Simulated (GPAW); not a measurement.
# GaAs (P6_3mc) in GPAW: notebook, part 2 of 3

GPAW 26.7.0. Earlier steps stand in the parts before.

## Step 3: Equation of state, C09-vdW

Contents of run.py:

```python
from ase.eos import EquationOfState
from ase.io import Trajectory, read
from ase.units import GPa
from gpaw import GPAW, PW

atoms = read('POSCAR')

traj = Trajectory('eos.traj', 'w')
volumes, energies = [], []
for x in [0.94, 0.96, 0.98, 1.0, 1.02, 1.04, 1.06]:
    a = atoms.copy()
    a.set_cell(atoms.cell * x**(1 / 3), scale_atoms=True)
    calc = GPAW(mode=PW(600),
                xc={'name': 'C09-vdW', 'backend': 'libvdwxc'},
                kpts={'size': (6, 6, 3), 'gamma': True},
                occupations={'name': 'fermi-dirac', 'width': 0.05},
                nbands=18,
                convergence={'density': 1e-05, 'energy': 1e-05},
                maxiter=150,
                txt=f'eos-{x:.2f}.txt')
    a.calc = calc
    energies.append(a.get_potential_energy(force_consistent=True))
    volumes.append(a.get_volume())
    calc.write(f'eos-{x:.2f}.gpw')
    traj.write(a)
    print(f'{x:.2f} {volumes[-1]:10.4f} A^3 {energies[-1]:14.6f} eV', flush=True)

v0, e0, B = EquationOfState(volumes, energies, eos='birchmurnaghan').fit()
print(f'V0 = {v0:.4f} A^3, E0 = {e0:.6f} eV, B0 = {B / GPa:.2f} GPa')
```

Contents of POSCAR:

```
GaAs
1.0
    3.9935904432      0.0000000000      0.0000000000
   -1.9967952216      3.4585507761      0.0000000000
    0.0000000000      0.0000000000      6.5861091900
As Ga
2 2
Direct
    0.6666666667      0.3333333333      0.8740159000
    0.3333333333      0.6666666667      0.3740159000
    0.6666666667      0.3333333333      0.4999841000
    0.3333333333      0.6666666667      0.9999841000
```

Potentials or basis: GPAW PAW data sets (gpaw-data 1.2.1), pw.

Started as:

```bash
$ OMP_NUM_THREADS=1 python run.py
```

The log of the run:

```text
__  _  _
 | _ |_)|_||  |
 |__||  | ||/\| - 26.7.0

Input parameters:
  mode=PW(ecut=600.0),
  convergence={'density': 1e-05, 'energy': 1e-05},
  kpts=MonkhorstPack(size=(6, 6, 3), gamma=True),
  maxiter=150,
  nbands=18,
  occupations=Occupations(name='fermi-dirac', width=0.05),
  xc=XC(name='C09-vdW', backend='libvdwxc')

Diagonalizing LCAO Hamiltonian
Converting LCAO to pw mode

        Ga
            As

            Ga
        As

Atoms  # Å, Bohr magnetons
|   | symbol |         x |        y |        z |    initial magnetic moments |
|---|--------|-----------|----------|----------|-----------------------------|
| 0 |     As |  1.956033 | 1.129316 | 5.638854 | ( 0.0000,  0.0000,  0.0000) |
| 1 |     As | -0.000000 | 2.258632 | 2.413024 | ( 0.0000,  0.0000,  0.0000) |
| 2 |     Ga |  1.956033 | 1.129316 | 3.225728 | ( 0.0000,  0.0000,  0.0000) |
| 3 |     Ga | -0.000000 | 2.258632 | 6.451558 | ( 0.0000,  0.0000,  0.0000) |

Unit cell  # Å
| periodic |         x |        y |        z |  lengths |     angles |
|----------|-----------|----------|----------|----------|------------|
|      yes |  3.912066 | 0.000000 | 0.000000 | 3.912066 |  90.000000 |
|      yes | -1.956033 | 3.387948 | 0.000000 | 3.912066 |  90.000000 |
|      yes |  0.000000 | 0.000000 | 6.451661 | 6.451661 | 120.000000 |

Number of symmetries: 6
Symmetry operations  # r_c * U_cc + t_c -> r_c
|   | kind |            matrix            |
|---|------|------------------------------|
| 0 |  σ   |  1, 1, 0,  0,-1, 0,  0, 0, 1 |
| 1 |  E   |  1, 0, 0,  0, 1, 0,  0, 0, 1 |
| 2 |  C3  |  0, 1, 0, -1,-1, 0,  0, 0, 1 |
| 3 |  σ   |  0,-1, 0, -1, 0, 0,  0, 0, 1 |
| 4 |  σ   | -1, 0, 0,  1, 1, 0,  0, 0, 1 |
| 5 |  C3  | -1,-1, 0,  1, 0, 0,  0, 0, 1 |

BZ-sampling:
  Number of BZ points: 108
  Number of IBZ points: 17

  Monkhorst-Pack size: [6, 6, 3]
  Monkhorst-Pack shift: [0.08333333333333333, 0.08333333333333333, 0.0]

K-points  # in reciprocal-cell coordinates
|     |                                coordinates |     weight |
|-----|--------------------------------------------|------------|
|   0 | (  0.00000000,   0.00000000,   0.00000000) | 0.00925926 |
|   1 | (  0.00000000,   0.00000000,   0.33333333) | 0.01851852 |
|   2 | (  0.16666667,   0.00000000,  -0.33333333) | 0.05555556 |
|   3 | (  0.16666667,   0.00000000,   0.00000000) | 0.05555556 |
|   4 | (  0.16666667,   0.00000000,   0.33333333) | 0.05555556 |
|   5 | (  0.33333333,  -0.16666667,   0.00000000) | 0.05555556 |
|   6 | (  0.33333333,  -0.16666667,   0.33333333) | 0.11111111 |
|   7 | (  0.33333333,   0.00000000,  -0.33333333) | 0.05555556 |
|   8 | (  0.33333333,   0.00000000,   0.00000000) | 0.05555556 |
|   9 | (  0.33333333,   0.00000000,   0.33333333) | 0.05555556 |
| ... |                                            |            |
|  16 | (  0.50000000,   0.50000000,   0.33333333) | 0.05555556 |

Plane wave coefficients: 2868
Cutoff: 600.0 eV

Spin-components: 1 (collinear spins)
Bands:           18
Projectors:      20
Spin-degeneracy: 2
Datatype:        complex128

Parallelization:
  kpt:    1
  domain: 1
  band:   1

Density:
  Valence electrons: 16.0
  Components: 1
  Grid points: [24 24 40]
  Charge: 0.0  # |e|

Potential:
  Grid points: [24 24 40]

species:
  As:
    name:    Arsenic
    Z:       33.0
    valence: 5
    core:    28
    charge:  0.0  # [|e|]
    compensation charges:
      type: gauss
      rc: 0.33  # [Å]
      lmax: 2
    cutoffs:
      filter: 1.87  # [Å]
      core: 2.96  # [Å]
    projectors
    | kind |    occ | energy [eV] | rcut [Å] |
    |------|--------|-------------|----------|
    |   4s |  2.000 |     -14.487 |    1.058 |
    |   4p |  3.000 |      -5.196 |    1.058 |
    |    s |        |      12.725 |    1.058 |
    |    p |        |      22.016 |    1.058 |
    |    d |        |       0.000 |    1.058 |

    Using partial waves for As as LCAO basis

  Ga:
    name:    Gallium
    Z:       31.0
    valence: 3
    core:    28
    charge:  0.0  # [|e|]
    compensation charges:
      type: gauss
      rc: 0.37  # [Å]
      lmax: 2
    cutoffs:
      filter: 2.06  # [Å]
      core: 4.17  # [Å]
    projectors
    | kind |    occ | energy [eV] | rcut [Å] |
    |------|--------|-------------|----------|
    |   4s |  2.000 |      -8.945 |    1.164 |
    |   4p |  1.000 |      -2.580 |    1.164 |
    |    s |        |      18.266 |    1.164 |
    |    p |        |      24.631 |    1.164 |
    |    d |        |       0.000 |    1.164 |

    Using partial waves for Ga as LCAO basis

Reference energy: -228775.290258  # eV

eigensolver:
  PPCG
  Converge bands: occupied
  niter=2

density mixing:
  MSR1-Mixer
  Pratt-step length: 0.05
  Maximum mixing coefficient: 0.75
  Old densities: 10
  SVD Regularization: 0.005
  Good broyden scale: 1.0
  Trust region scale: 1.0
  Backstep threshold: 4.0
  History deletion threshold: 6.0
  Fourier metric: weight=20.0, sigma=0.015

occupation numbers:
  Fermi-Dirac:
    width: 0.0500  # eV

poisson solver:
  ecut: 4800.0  # eV

xc functional:
  name: vdW-C09 with libvdwxc
  Mode: serial
  Semilocal: GGA_X_C09X+LDA_C_PW with 2 nearest neighbor stencil
  Corresponding non-local functional: vdW-DF
  Local blocksize: 48 x 48 x 80
  PAW datasets: PBE

convergence criteria:
- Maximum integral of absolute [dens]ity change: 1e-05 electrons / valence electron
- Maximum [total energy] change in last 3 cyles: 1e-05 eV / valence electron
- Maximum integral of absolute [eigenst]ate change: 4e-08 eV^2 / valence electron
maximum number of iterations: 150

SCF iterations
|iter     | |      energy | eigst |  dens |
|---------|-|-------------|-------|-------|
|iter:   1| |   92.976421 | -0.63 |       |
|iter:   2| |   93.015368 | -2.89 | -0.89 |
|iter:   3| |   93.198945 | -2.10 | -0.93 |
|iter:   4| |   93.198377 | -3.68 | -1.54 |
|iter:   5| |   93.198146 | -4.77 | -2.06 |
|iter:   6| |   93.198127 | -6.09 | -2.84 |
|iter:   7| |   93.198125c| -7.63c| -3.62 |
|iter:   8| |   93.198125c| -8.18c| -4.07 |
|iter:   9| |   93.198125c| -7.82c| -4.42 |
|iter:  10| |   93.198125c| -8.72c| -5.44c|

Converged in 10 steps
Energy contributions relative to reference atoms: (reference = -228775.290258)

Energy contributions:
  Kinetic:          68.201269
  Coulomb:         -59.480729
  Zero:             -0.032167
  External:          0.000000
  Xc:               84.509755
  Entropy:          -0.000005
  Spinorbit:         0.000000
  ----------------------------
  Free energy:      93.198122
  Extrapolated:     93.198125

dipole moment: (-0.000034, -0.000057, 20.447220)  # |e|*Ang

Fermi level: 5.973
Eigenvalues  # (at kpt = [0.000, 0.000, 0.000])
| band index |      eig [eV] | occ [0-2] |
|------------|---------------|-----------|
|          0 |        -7.696 |     2.000 |
|          1 |        -5.918 |     2.000 |
|          2 |        -1.531 |     2.000 |
|          3 |         4.175 |     2.000 |
|          4 |         4.175 |     2.000 |
|          5 |         5.328 |     2.000 |
[... 8 lines left out ...]
|         14 |        11.026 |     0.000 |
|         15 |        12.856 |     0.000 |
|        ... |               |           |
|         17 |        13.562 |     0.000 |

Gap: 0.859 eV
Transition (v -> c):
  (s=0, k=0, n=7, [0.00, 0.00, 0.00]) -> (s=0, k=0, n=8, [0.00, 0.00, 0.00])
No difference between direct/indirect transitions
# Writing to eos-0.94.gpw (mode='')
```

stdout:

```text
0.94    85.5095 A^3      93.198122 eV
0.96    87.3289 A^3      93.130030 eV
0.98    89.1482 A^3      93.083911 eV
1.00    90.9676 A^3      93.057498 eV
1.02    92.7869 A^3      93.048584 eV
1.04    94.6063 A^3      93.055074 eV
1.06    96.4256 A^3      93.075023 eV
V0 = 92.9019 A^3, E0 = 93.048551 eV, B0 = 68.64 GPa
```

eos-1.02.txt:

```text
SCF iterations
|iter     | |      energy | eigst |  dens |
|---------|-|-------------|-------|-------|
|iter:   1| |   92.847219 | -0.67 |       |
|iter:   2| |   92.884282 | -2.88 | -0.90 |
|iter:   3| |   93.049189 | -2.18 | -0.93 |
|iter:   4| |   93.048816 | -3.89 | -1.55 |
|iter:   5| |   93.048774 | -4.81 | -2.08 |
|iter:   6| |   93.048748c| -6.17 | -2.88 |
[... 29 lines left out ...]
|          3 |         3.444 |     2.000 |
|          4 |         3.444 |     2.000 |
|          5 |         4.473 |     1.999 |
[... 8 lines left out ...]
|         14 |        10.008 |     0.000 |
|         15 |        11.764 |     0.000 |
|        ... |               |           |
|         17 |        12.624 |     0.000 |

Gap: 0.361 eV
Transition (v -> c):
  (s=0, k=0, n=7, [0.00, 0.00, 0.00]) -> (s=0, k=0, n=8, [0.00, 0.00, 0.00])
No difference between direct/indirect transitions
# Writing to eos-1.02.gpw (mode='')
```

It took 45 s on 1 thread of AMD EPYC 9R45 (Zen 5), shared host; peak memory 0.48 GiB.

What came out:

```
Equilibrium volume                        : 23.23 Å³/atom
Bulk modulus at fixed shape and positions : 69 GPa
Pressure derivative of the bulk modulus   : 5.2
```

Energy against volume, from the lowest point:
```
volume (Å³/atom)  energy (meV/atom)
          21.377              37.38
          21.832              20.36
          22.287               8.83
          22.742               2.23
          23.197               0.00
          23.652               1.62
          24.106               6.61
```

Caveat: the cell was scaled at fixed shape and fractional positions, which overstates the stiffness of a crystal with free parameters, most of all of layers and chains; the PAW data sets were made with another functional, which shifts forces and pressure a little.

[end of part 2 of 3]
